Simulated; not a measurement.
Runs of the program on IrO2. The structure is cubic, space group Pa-3 (No. 205). Conventional cell: a = 4.903 Å, b = 4.903 Å, c = 4.903 Å, α = 90.00°, β = 90.00°, γ = 90.00°. Ir (site symmetry -3) has 6 O at 2.01 Å as nearest neighbours. Around O (site symmetry 3) lie 3 Ir at 2.01 Å. Measurements of this composition are mostly on another form, of space group No. 136.

```csv
task,level,cell,points for each segment of the path,gap on the mesh (eV),pressure (GPa),relaxed volume (Å³/atom),largest force (eV/Å)
relaxation of cell and atoms,LDA,relaxed,-,none,0.0,(b),-
band structure,PBEsol,as given,10,none,-8.0,-,0.08
band structure,RPBE,as given,10,none,(a),-,0.02
relaxation of cell and atoms,PBEsol,relaxed,-,none,0.0,9.58,-
```

Alike in all rows: potentials or basis built-in PAW; no spin polarisation; k mesh 6 × 6 × 6; cutoff (eV) 420; smearing fermi-dirac 0.05 eV.

**Question.** Fill in the values left out.

**Answer.** (a) 8.6; (b) 9.37.

Caveats: the PAW data sets come from PBE, with cores solved anew for the run's functional, which leaves a small shift of forces and pressure; the plane-wave basis is chosen anew once the cell has moved, so the energies of steps on either side of that aren't comparable (some runs); spin-orbit coupling is left out, which moves the levels of the heavy elements (some runs).

A k mesh can miss the band edges, and the runs leave out spin-orbit coupling on Ir.

A gap of «none» marks a metal or a gap under the smearing width.

Wall times with 12 atoms in the input: RPBE band structure, 4.8 s; PBEsol band structure, 9.2 s; PBEsol cell relaxation, 12 s; LDA cell relaxation, 23 s. They ran on 4 threads of Arm Neoverse V2 or Intel Xeon 6975P-C (Granite Rapids). Launch command: `dft run input.yaml --threads 4 --pin off --max-ram 11264MiB --backend cpu --events-out ev --progress --plain --runs-dir out`. This isn't a like-for-like benchmark. The hosts were shared with other jobs. The program was a development build.
